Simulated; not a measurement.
Input and command of a plane-wave DFT calculation:

```yaml
crystal:
  lattice:
    - [3.053, 0.0, 0.0]
    - [0.0, 3.053, 0.0]
    - [0.0, 0.0, 3.389]
  atoms:
    - { symbol: Ta, position: [0.5, 0.5, 0.5] }
    - { symbol: Ru, position: [0.0, 0.0, 0.0] }
basis:
  ecutwfc: 420
kpoints:
  mp_grid: { grid: [12, 12, 10] }
hamiltonian:
  xc: pbe
scf:
  occupations: { method: gaussian, width: 0.1 }
output:
  forces: true
  stress: true
  eigenvalues: true
  write_density: true
  write_potential: true
  elf: true
  volumetric_format: npy
relax:
  adjacent_minimum: "off"
  f_tol: 0.02
  max_steps: 70
  cell: { stress_tol: 0.1 }
```

```bash
dft run input.yaml --threads 2 --pin off --max-ram 5120MiB --backend cpu --events-out ev --progress --plain --runs-dir out
```

Processor: Intel(R) Xeon(R) Platinum 8488C (Sapphire Rapids), 2 threads, on a host shared with other jobs.

**Question.** How long does it run, and how much memory does it take?

**Answer.** About 12 s on 2 threads of Intel(R) Xeon(R) Platinum 8488C (Sapphire Rapids), on a shared host, peak memory 0.47 GiB. It solves 19 bands at 168 k points (the mesh reduced by the symmetry that the task leaves, which can be less than the crystal's) with about 643 plane waves (on the last cell), in 39 SCF iterations over 6 ionic steps.
